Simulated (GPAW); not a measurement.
A calculation with GPAW 26.7.0 of HfOs (ASE script, structure typed inline):

Contents of run.py:

```python
from ase import Atoms
from ase.dft.bandgap import bandgap
from ase.io import write
from ase.units import Bohr, GPa
from gpaw import GPAW, PW
from gpaw.elf import elf_from_dft_calculation

atoms = Atoms(['Os', 'Hf'],
              cell=[[3.239, 0.0, 0.0],
                    [0.0, 3.239, 0.0],
                    [0.0, 0.0, 3.239]],
              scaled_positions=[[0.5, 0.5, 0.5],
                                [0.0, 0.0, 0.0]],
              pbc=True)

calc = GPAW(mode=PW(600),
            xc='PBE',
            kpts={'size': (8, 8, 8), 'gamma': True},
            occupations={'name': 'fermi-dirac', 'width': 0.05},
            nbands=26,
            convergence={'density': 1e-05, 'energy': 1e-05},
            maxiter=150,
            txt='gpaw.txt')
atoms.calc = calc
energy = atoms.get_potential_energy()
forces = atoms.get_forces()
stress = atoms.get_stress()
calc.write('gs.gpw')
write('result.traj', atoms)
print(f'Energy: {energy:.6f} eV')
print('Forces (eV/A):')
print(forces.round(4))
print('Stress (GPa):', (stress / GPa).round(3))
print('Fermi level:', round(calc.get_fermi_level(), 4), 'eV')
print(f'Gap: {bandgap(calc)[0]:.4f} eV, direct: {bandgap(calc, direct=True)[0]:.4f} eV')

# fields on the real-space grid
write('density.cube', atoms, data=calc.get_pseudo_density() * Bohr**3)
write('potential.cube', atoms, data=calc.get_electrostatic_potential())
write('elf.cube', atoms, data=elf_from_dft_calculation(calc).data)
```

Potentials or basis: GPAW PAW data sets (gpaw-data 1.2.1), pw.

Run with:

```console
$ OMP_NUM_THREADS=1 python run.py
```

Task: Write the same calculation in another form: native input, structure from a P1 CIF.

Result: As run:

The input run.py:

```python
from ase.io import read
from gpaw import PW
from gpaw.dft import DFT

atoms = read('HfOs.cif')

dft = DFT(atoms,
          mode=PW(600),
          xc='PBE',
          kpts={'size': (8, 8, 8), 'gamma': True},
          occupations={'name': 'fermi-dirac', 'width': 0.05},
          nbands=26,
          convergence={'density': 1e-05, 'energy': 1e-05},
          maxiter=150,
          txt='gpaw.txt')
print(f'Energy: {dft.calculate_energy():.6f} eV')
print('Forces (eV/A):')
print(dft.calculate_forces().round(4))
print('Stress (eV/A^3):', dft.calculate_stress().round(6))
dft.write_gpw_file('gs.gpw')
```

The input HfOs.cif:

```cif
data_HfOs
_cell_length_a 3.23900000
_cell_length_b 3.23900000
_cell_length_c 3.23900000
_cell_angle_alpha 90.00000000
_cell_angle_beta 90.00000000
_cell_angle_gamma 90.00000000
_space_group_name_H-M_alt 'P1'
_space_group_name_Hall 'P 1'
_space_group_IT_number 1
loop_
_space_group_symop_operation_xyz
'x,y,z'
loop_
_atom_site_label
_atom_site_type_symbol
_atom_site_symmetry_multiplicity
_atom_site_Wyckoff_symbol
_atom_site_fract_x
_atom_site_fract_y
_atom_site_fract_z
_atom_site_occupancy
Os1 Os 1 a 0.5000000000 0.5000000000 0.5000000000 1
Hf1 Hf 1 a 0.0000000000 0.0000000000 0.0000000000 1
```

Potentials or basis: GPAW PAW data sets (gpaw-data 1.2.1), pw.

The run is started by

```console
$ OMP_NUM_THREADS=1 python run.py
```

Both were run:

|  | ASE script, structure typed inline | native input, structure from a P1 CIF |
| --- | --- | --- |
| Pressure | 4.4 GPa | 4.4 GPa |
| Band gap on the k mesh | none (metal or under the smearing width) | none (metal or under the smearing width) |

Keys that steer only the numerical path or the files written may differ.

Timing: of two timed runs behind this (PBE single point; inputs of 2 atoms), the shorter needed 29 s of wall time and the longer 30 s, on one thread of Arm Neoverse N1. The hosts were shared with other jobs, which can slow a run.
